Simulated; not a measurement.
Stiffness of ScPt from strained cells

```xyz
2
Lattice="3.2894 0.0000 0.0000 0.0000 3.2894 0.0000 0.0000 0.0000 3.2894" Properties=species:S:1:pos:R:3 pbc="T T T"
Sc    1.6447    1.6447    1.6447
Pt    0.0000    0.0000    0.0000
```

Atoms are numbered in the order listed.

Structure from Materials Project entry mp-892 (possibly hypothetical), not relaxed further.

Spin polarisation is left out, and whether a magnetic state lies lower isn't shown here.

Spin–orbit coupling is left out, though it moves levels of the heavy atoms by tenths of an eV or more.

The calculation used DFT, PBE, all-electron LAPW, scalar-relativistic.

Settings: a Γ-centred 12×12×12 k mesh, Fermi–Dirac smearing of 0.08 eV, basis error target 1 meV/atom, no spin polarisation.

The unstrained cell is at 1.95 GPa. Large strains and very small stresses are left out. Each strain is applied once, with fractional coordinates held (clamped ions), and σ below is the change of stress, positive in tension. One finite strain gives stress–strain coefficients at this pressure with an error of the order of the strain times third-order constants, a few per cent for each per cent of strain. In a metal the k mesh adds noise of tens of per cent to soft shears.

Q: Estimate the stiffness probed by this change, and the stress that it gives: xy engineering shear strain of -3 %.

A: σxy = -1.65 GPa and γxy = 2εxy = -0.0300, so C44 (clamped ions) = σxy/γxy = 55 GPa.

Q: With z strained by -1 % at fixed volume, the run gives σzz − σxx = -0.55 GPa and εzz − εxx = -0.0150. Which stiffness follows?

A: C11 − C12 = (σzz − σxx)/(εzz − εxx) = 37 GPa.

Q: Scaling the volume by 0.9800 and 1.0200 gives 5.03 GPa and -0.81 GPa. Combine this with the best C11 − C12 to estimate C11 and C12.

A: B = −ΔP/Δln V = 145.9 GPa = (C11 + 2 C12)/3; with C11 − C12 = 36.7 GPa, C11 = B + (2/3)(C11 − C12) = 170 GPa and C12 = B − (C11 − C12)/3 = 134 GPa.

Cost: 5 timed runs behind this (inputs of 2 atoms) needed 17 to 48 s of wall time each (median 23 s), on one thread of Intel Xeon 6975P-C (Granite Rapids), where recorded. Some hosts were shared, so the times are rough. The program was a development build.
